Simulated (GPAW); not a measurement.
# CdTe (F-43m) in GPAW: notebook

One crystal, CdTe, is run at these levels: PBEsol+D3(BJ), PBEsol+D4, RPBE+D3(BJ); tasks: relaxation of cell and atoms.

Everything below comes from runs of GPAW 26.7.0. Logs are shortened: lines on timing, memory, paths and dates and some standing lists are left out, and cuts for length are marked. The log counts tension as positive stress, the text compression.

## Step 1: Starting point

Symmetry: F-43m, No. 216, cubic system. Conventional cell: a = 6.410 Å, b = 6.410 Å, c = 6.410 Å, α = 90.00°, β = 90.00°, γ = 90.00°. Te (site symmetry -43m) has 4 Cd at 2.78 Å as nearest neighbours. Cd (site symmetry -43m) has 4 Te at 2.78 Å as nearest neighbours.

## Step 2: Relaxation of cell and atoms, PBEsol+D3(BJ)

Input file run.py:

```python
from ase.calculators.mixing import SumCalculator
from ase.filters import FrechetCellFilter
from ase.io import read, write
from ase.optimize import FIRE
from dftd3.ase import DFTD3
from gpaw import GPAW, PW, setup_paths

setup_paths.insert(0, '.')

atoms = read('POSCAR')

calc = GPAW(mode=PW(600),
            xc='PBEsol',
            kpts={'size': (7, 7, 7), 'gamma': True},
            occupations={'name': 'fermi-dirac', 'width': 0.05},
            nbands=18,
            convergence={'density': 1e-05, 'forces': 0.0001},
            maxiter=150,
            txt='gpaw.txt')
atoms.calc = SumCalculator([calc, DFTD3(method='pbesol', damping='d3bj')])
opt = FIRE(FrechetCellFilter(atoms), trajectory='relax.traj', logfile='-')
done = opt.run(fmax=0.02, steps=40)
calc.write('gs.gpw')
write('result.traj', atoms)
print('Converged:', done)
print('Cell:', atoms.cell.cellpar().round(4))
print('Volume:', round(atoms.get_volume(), 4))
print(atoms.get_scaled_positions().round(5))
```

Input file POSCAR:

```
CdTe
1.0
    0.0000000000      3.2050000000      3.2050000000
    3.2050000000      0.0000000000      3.2050000000
    3.2050000000      3.2050000000      0.0000000000
Te Cd
1 1
Direct
    0.7500000000      0.7500000000      0.7500000000
    0.0000000000      0.0000000000      0.0000000000
```

Potentials or basis: PAW data sets generated in the run's folder for this functional, pw.

On the command line:

```console
$ gpaw-setup -f PBEsol Cd Te
$ OMP_NUM_THREADS=1 python run.py
```

gpaw.txt:

```text
__  _  _
 | _ |_)|_||  |
 |__||  | ||/\| - 26.7.0

Input parameters:
  mode=PW(ecut=600.0),
  convergence={'density': 1e-05, 'forces': 0.0001},
  kpts=MonkhorstPack(size=(7, 7, 7), gamma=True),
  maxiter=150,
  nbands=18,
  occupations=Occupations(name='fermi-dirac', width=0.05),
  xc=XC(name='PBEsol')

Diagonalizing LCAO Hamiltonian
Converting LCAO to pw mode

                      Te

       Cd

Atoms  # Å, Bohr magnetons
|   | symbol |        x |        y |        z |    initial magnetic moments |
|---|--------|----------|----------|----------|-----------------------------|
| 0 |     Te | 4.807500 | 4.807500 | 4.807500 | ( 0.0000,  0.0000,  0.0000) |
| 1 |     Cd | 0.000000 | 0.000000 | 0.000000 | ( 0.0000,  0.0000,  0.0000) |

Unit cell  # Å
| periodic |        x |        y |        z |  lengths |    angles |
|----------|----------|----------|----------|----------|-----------|
|      yes | 0.000000 | 3.205000 | 3.205000 | 4.532554 | 60.000000 |
|      yes | 3.205000 | 0.000000 | 3.205000 | 4.532554 | 60.000000 |
|      yes | 3.205000 | 3.205000 | 0.000000 | 4.532554 | 60.000000 |

Number of symmetries: 24
Symmetry operations  # r_c * U_cc + t_c -> r_c
|    | kind |            matrix            |
|----|------|------------------------------|
|  0 |  E   |  1, 0, 0,  0, 1, 0,  0, 0, 1 |
|  1 |  σ   |  1, 0, 0,  0, 0, 1,  0, 1, 0 |
|  2 |  σ   |  1, 0,-1,  0, 1,-1,  0, 0,-1 |
|  3 |  C3  |  1, 0,-1,  0, 0,-1,  0, 1,-1 |
|  4 |  C3  |  1,-1, 0,  0,-1, 1,  0,-1, 0 |
|  5 |  σ   |  1,-1, 0,  0,-1, 0,  0,-1, 1 |
|  6 |  σ   |  0, 1, 0,  1, 0, 0,  0, 0, 1 |
|  7 |  C3  |  0, 1, 0,  0, 0, 1,  1, 0, 0 |
|  8 |  C2  |  0, 1,-1,  1, 0,-1,  0, 0,-1 |
[... 208 lines left out ...]
Stress tensor  # eV/Ang^3
|         x |         y |         z |
|-----------|-----------|-----------|
| -0.007863 |  0.000000 |  0.000000 |
|  0.000000 | -0.007863 | -0.000000 |
|  0.000000 | -0.000000 | -0.007863 |

Forces  # eV/Ang
|        x |        y |        z |
|----------|----------|----------|
| -0.00000 |  0.00000 |  0.00000 |  # Te   0
|  0.00000 | -0.00000 | -0.00000 |  # Cd   1

Interpolating wave functions to new cell

                      Te

       Cd

Atoms  # Å, Bohr magnetons
|   | symbol |         x |        y |         z |    initial magnetic moments |
|---|--------|-----------|----------|-----------|-----------------------------|
| 0 |     Te |  4.805402 | 4.805402 |  4.805402 | ( 0.0000,  0.0000,  0.0000) |
| 1 |     Cd | -0.000000 | 0.000000 | -0.000000 | ( 0.0000,  0.0000,  0.0000) |

Unit cell  # Å
| periodic |         x |         y |        z |  lengths |    angles |
[... 263 lines left out ...]
|  3 |  C3  |  1, 0,-1,  0, 0,-1,  0, 1,-1 |
|  4 |  C3  |  1,-1, 0,  0,-1, 1,  0,-1, 0 |
|  5 |  σ   |  1,-1, 0,  0,-1, 0,  0,-1, 1 |
|  6 |  σ   |  0, 1, 0,  1, 0, 0,  0, 0, 1 |
|  7 |  C3  |  0, 1, 0,  0, 0, 1,  1, 0, 0 |
|  8 |  C2  |  0, 1,-1,  1, 0,-1,  0, 0,-1 |
[... 206 lines left out ...]
Stress tensor  # eV/Ang^3
|         x |         y |         z |
|-----------|-----------|-----------|
| -0.008995 |  0.000000 | -0.000000 |
|  0.000000 | -0.008995 | -0.000000 |
| -0.000000 | -0.000000 | -0.008995 |

Forces  # eV/Ang
|        x |       y |        z |
|----------|---------|----------|
| -0.00000 | 0.00000 |  0.00000 |  # Te   0
|  0.00000 | 0.00000 | -0.00000 |  # Cd   1

Interpolating wave functions to new cell

                      Te

       Cd

Atoms  # Å, Bohr magnetons
|   | symbol |         x |         y |         z |    initial magnetic moments |
|---|--------|-----------|-----------|-----------|-----------------------------|
| 0 |     Te |  4.796350 |  4.796350 |  4.796350 | ( 0.0000,  0.0000,  0.0000) |
| 1 |     Cd | -0.000000 | -0.000000 | -0.000000 | ( 0.0000,  0.0000,  0.0000) |

Unit cell  # Å
| periodic |         x |        y |        z |  lengths |    angles |
|----------|-----------|----------|----------|----------|-----------|
|      yes | -0.000000 | 3.197567 | 3.197567 | 4.522043 | 60.000000 |
|      yes |  3.197567 | 0.000000 | 3.197567 | 4.522043 | 60.000000 |
|      yes |  3.197567 | 3.197567 | 0.000000 | 4.522043 | 60.000000 |

Number of symmetries: 24
Symmetry operations  # r_c * U_cc + t_c -> r_c
|    | kind |            matrix            |
|----|------|------------------------------|
|  0 |  E   |  1, 0, 0,  0, 1, 0,  0, 0, 1 |
|  1 |  σ   |  1, 0, 0,  0, 0, 1,  0, 1, 0 |
|  2 |  σ   |  1, 0,-1,  0, 1,-1,  0, 0,-1 |
|  3 |  C3  |  1, 0,-1,  0, 0,-1,  0, 1,-1 |
|  4 |  C3  |  1,-1, 0,  0,-1, 1,  0,-1, 0 |
|  5 |  σ   |  1,-1, 0,  0,-1, 0,  0,-1, 1 |
|  6 |  σ   |  0, 1, 0,  1, 0, 0,  0, 0, 1 |
|  7 |  C3  |  0, 1, 0,  0, 0, 1,  1, 0, 0 |
|  8 |  C2  |  0, 1,-1,  1, 0,-1,  0, 0,-1 |
[... 206 lines left out ...]
Stress tensor  # eV/Ang^3
|         x |         y |         z |
|-----------|-----------|-----------|
| -0.009984 | -0.000000 |  0.000000 |
| -0.000000 | -0.009984 |  0.000000 |
|  0.000000 |  0.000000 | -0.009984 |

Forces  # eV/Ang
|        x |       y |       z |
|----------|---------|---------|
|  0.00000 | 0.00000 | 0.00000 |  # Te   0
| -0.00000 | 0.00000 | 0.00000 |  # Cd   1

Interpolating wave functions to new cell

                      Te

       Cd

Atoms  # Å, Bohr magnetons
|   | symbol |         x |        y |         z |    initial magnetic moments |
|---|--------|-----------|----------|-----------|-----------------------------|
| 0 |     Te |  4.790683 | 4.790683 |  4.790683 | ( 0.0000,  0.0000,  0.0000) |
| 1 |     Cd | -0.000000 | 0.000000 | -0.000000 | ( 0.0000,  0.0000,  0.0000) |

Unit cell  # Å
| periodic |         x |        y |        z |  lengths |    angles |
|----------|-----------|----------|----------|----------|-----------|
|      yes | -0.000000 | 3.193789 | 3.193789 | 4.516700 | 60.000000 |
|      yes |  3.193789 | 0.000000 | 3.193789 | 4.516700 | 60.000000 |
|      yes |  3.193789 | 3.193789 | 0.000000 | 4.516700 | 60.000000 |

Number of symmetries: 24
Symmetry operations  # r_c * U_cc + t_c -> r_c
|    | kind |            matrix            |
|----|------|------------------------------|
|  0 |  E   |  1, 0, 0,  0, 1, 0,  0, 0, 1 |
|  1 |  σ   |  1, 0, 0,  0, 0, 1,  0, 1, 0 |
|  2 |  σ   |  1, 0,-1,  0, 1,-1,  0, 0,-1 |
|  3 |  C3  |  1, 0,-1,  0, 0,-1,  0, 1,-1 |
|  4 |  C3  |  1,-1, 0,  0,-1, 1,  0,-1, 0 |
|  5 |  σ   |  1,-1, 0,  0,-1, 0,  0,-1, 1 |
|  6 |  σ   |  0, 1, 0,  1, 0, 0,  0, 0, 1 |
|  7 |  C3  |  0, 1, 0,  0, 0, 1,  1, 0, 0 |
|  8 |  C2  |  0, 1,-1,  1, 0,-1,  0, 0,-1 |
[... 206 lines left out ...]
Stress tensor  # eV/Ang^3
|         x |         y |         z |
|-----------|-----------|-----------|
| -0.011089 |  0.000000 | -0.000000 |
|  0.000000 | -0.011089 | -0.000000 |
| -0.000000 | -0.000000 | -0.011089 |

Forces  # eV/Ang
|       x |        y |        z |
|---------|----------|----------|
| 0.00000 | -0.00000 | -0.00000 |  # Te   0
| 0.00000 |  0.00000 |  0.00000 |  # Cd   1

# Writing to gs.gpw (mode='')
```

It took 62 s on 1 thread of Arm Neoverse V2, shared host; peak memory 0.23 GiB.

Results:

* Free energy: -6.4498 eV
* Relaxed volume: 32.58 Å³/atom
* Relaxed cell: a = 4.517 Å, b = 4.517 Å, c = 4.517 Å, α = 60.00°, β = 60.00°, γ = 60.00°
* Space group after relaxing (to 0.05 Å): F-43m (No. 216)
* Energy gained by relaxing: 0.4 meV/atom
* Ionic steps: 5
* Pressure after relaxing: 0.1 GPa
* Band gap on the k mesh: 0.79 eV, direct
* Dispersion energy per atom: -0.350 eV

Step by step:
```csv
step,energy change (eV),largest force (eV/Å),pressure (GPa),volume (Å³)
1,0.0000,0.0000,-0.42,65.84
2,-0.0002,0.0000,-0.37,65.76
3,-0.0005,0.0000,-0.26,65.60
4,-0.0007,0.0000,-0.11,65.39
5,-0.0008,0.0000,0.06,65.16
```

Final structure:
```
CELL_PARAMETERS angstrom
0.00000 3.19379 3.19379
3.19379 0.00000 3.19379
3.19379 3.19379 0.00000
ATOMIC_POSITIONS crystal
Te 0.75000 0.75000 0.75000
Cd 0.00000 0.00000 0.00000
```

Caveat: the real-space grid changes only in steps as the cell moves; spin-orbit coupling is left out, which moves the levels of the heavy elements.

## Step 3: Relaxation of cell and atoms, PBEsol+D4

Changes to run.py since step 2:

```diff
@@ -3,4 +3,4 @@
 from ase.io import read, write
-from ase.optimize import FIRE
-from dftd3.ase import DFTD3
+from ase.optimize import BFGS
+from dftd4.ase import DFTD4
 from gpaw import GPAW, PW, setup_paths
@@ -9,3 +9,3 @@
 
-atoms = read('POSCAR')
+atoms = read('CdTe.xyz')
 
@@ -19,5 +19,5 @@
             txt='gpaw.txt')
-atoms.calc = SumCalculator([calc, DFTD3(method='pbesol', damping='d3bj')])
-opt = FIRE(FrechetCellFilter(atoms), trajectory='relax.traj', logfile='-')
-done = opt.run(fmax=0.02, steps=40)
+atoms.calc = SumCalculator([calc, DFTD4(method='pbesol')])
+opt = BFGS(FrechetCellFilter(atoms), trajectory='relax.traj', logfile='-')
+done = opt.run(fmax=0.01, steps=100)
 calc.write('gs.gpw')
```

Input file CdTe.xyz:

```xyz
2
Lattice="0.0000000000 3.2050000000 3.2050000000 3.2050000000 0.0000000000 3.2050000000 3.2050000000 3.2050000000 0.0000000000" Properties=species:S:1:pos:R:3 pbc="T T T"
Te     4.8075000000      4.8075000000      4.8075000000
Cd     0.0000000000      0.0000000000      0.0000000000
```

Potentials or basis: PAW data sets generated in the run's folder for this functional, pw.

On the command line:

```console
$ gpaw-setup -f PBEsol Cd Te
$ OMP_NUM_THREADS=1 python run.py
```

It took 72 s on 1 thread of Arm Neoverse V2, shared host; peak memory 0.24 GiB.

Results (log left out):

| Property | Result |
| --- | --- |
| Free energy | -6.1983 eV |
| Relaxed volume | 33.09 Å³/atom |
| Relaxed cell | a = 4.540 Å, b = 4.540 Å, c = 4.540 Å, α = 60.00°, β = 60.00°, γ = 60.00° |
| Space group after relaxing (to 0.05 Å) | F-43m (No. 216) |
| Energy gained by relaxing | 0.1 meV/atom |
| Ionic steps | 3 |
| Pressure after relaxing | 0.0 GPa |
| Band gap on the k mesh | 0.74 eV, direct |
| Dispersion energy per atom | -0.220 eV |

Step by step:
```csv
step,energy change (eV),largest force (eV/Å),pressure (GPa),volume (Å³)
1,0.0000,0.0000,0.24,65.84
2,-0.0001,0.0000,0.19,65.91
3,-0.0003,0.0000,0.00,66.18
```

Final structure:
```yaml
crystal:
  lattice:
    - [0.00000, 3.21049, 3.21049]
    - [3.21049, 0.00000, 3.21049]
    - [3.21049, 3.21049, 0.00000]
  atoms:
    - { symbol: Te, position: [0.75000, 0.75000, 0.75000] }
    - { symbol: Cd, position: [0.00000, 0.00000, 0.00000] }
```

Levels at points of the mesh, in eV from the valence-band top:
```tsv
k point	band 7	band 8	band 9	band 10	band 11	band 12
(0.00, 0.00, 0.00)	0.00	0.00	0.00	0.74	4.52	4.52
```

Caveat: the real-space grid changes only in steps as the cell moves; spin-orbit coupling is left out, which moves the levels of the heavy elements. Expect the measured gap to be larger: semilocal functionals such as PBEsol lack the derivative discontinuity.

## Step 4: Relaxation of cell and atoms, RPBE+D3(BJ)

Changes to run.py since step 3:

```diff
@@ -4,6 +4,4 @@
 from ase.optimize import BFGS
-from dftd4.ase import DFTD4
-from gpaw import GPAW, PW, setup_paths
-
-setup_paths.insert(0, '.')
+from dftd3.ase import DFTD3
+from gpaw import GPAW, PW
 
@@ -12,3 +10,3 @@
 calc = GPAW(mode=PW(600),
-            xc='PBEsol',
+            xc='RPBE',
             kpts={'size': (7, 7, 7), 'gamma': True},
@@ -19,3 +17,3 @@
             txt='gpaw.txt')
-atoms.calc = SumCalculator([calc, DFTD4(method='pbesol')])
+atoms.calc = SumCalculator([calc, DFTD3(method='rpbe', damping='d3bj')])
 opt = BFGS(FrechetCellFilter(atoms), trajectory='relax.traj', logfile='-')
```

CdTe.xyz is that of step 3.

Potentials or basis: the program's PAW data sets (release 1.2.1) made for this functional, pw.

On the command line:

```console
$ OMP_NUM_THREADS=1 python run.py
```

Wall time 50 s (1 thread of Arm Neoverse V2, shared host); peak memory 0.22 GiB.

The run converged. Its results:

* Free energy: -7.4254 eV
* Relaxed volume: 30.69 Å³/atom
* Relaxed cell: a = 4.428 Å, b = 4.428 Å, c = 4.428 Å, α = 60.00°, β = 60.00°, γ = 60.00°
* Space group after relaxing (to 0.05 Å): F-43m (No. 216)
* Energy gained by relaxing: 25.0 meV/atom
* Ionic steps: 4
* Pressure after relaxing: 0.0 GPa
* Band gap on the k mesh: 1.24 eV, direct
* Dispersion energy per atom: -1.665 eV

Step by step:
| step | energy change (eV) | largest force (eV/Å) | pressure (GPa) | volume (Å³) |
| --- | --- | --- | --- | --- |
| 1 | 0.0000 | 0.0000 | -3.36 | 65.84 |
| 2 | -0.0184 | 0.0000 | -2.75 | 64.88 |
| 3 | -0.0496 | 0.0000 | 0.30 | 61.03 |
| 4 | -0.0499 | 0.0000 | -0.02 | 61.38 |

Final structure:
```
Te Cd
1.0
     0.00000    3.13094    3.13094
     3.13094    0.00000    3.13094
     3.13094    3.13094    0.00000
Te Cd
1 1
Cartesian
  4.6964 4.6964 4.6964
  0.0000 0.0000 0.0000
```

Levels at points of the mesh, in eV from the valence-band top:
```tsv
k point	band 6	band 7	band 8	band 9	band 10	band 11	band 12	band 13
(0.00, 0.00, 0.00)	-8.32	0.00	0.00	0.00	1.24	4.56	4.56	4.56
```

Caveat: the real-space grid changes only in steps as the cell moves; spin-orbit coupling is left out, which moves the levels of the heavy elements. As with any semilocal functional, this RPBE gap is likely too small.

## Step 5: The runs side by side

```tsv
level	potentials or basis	optimizer	fmax	max steps	gap on the mesh (eV)	pressure (GPa)	relaxed volume (Å³/atom)
PBEsol+D3(BJ)	PAW data sets generated in the run's folder for this functional, pw	FIRE	0.02 eV/Å	40	0.79	0.1	32.58
PBEsol+D4	PAW data sets generated in the run's folder for this functional, pw	BFGS	0.01 eV/Å	100	0.74	0.0	33.09
RPBE+D3(BJ)	the program's PAW data sets (release 1.2.1) made for this functional, pw	BFGS	0.01 eV/Å	100	1.24	0.0	30.69
```

Alike in all rows: task relaxation of cell and atoms; no spin polarisation; cell relaxed; k mesh 7 × 7 × 7; cutoff (eV) 600; smearing fermi-dirac 0.05 eV.

Caveats: the real-space grid changes only in steps as the cell moves; spin-orbit coupling is left out, which moves the levels of the heavy elements.

Absolute energies hang on the potentials; compare differences alone.
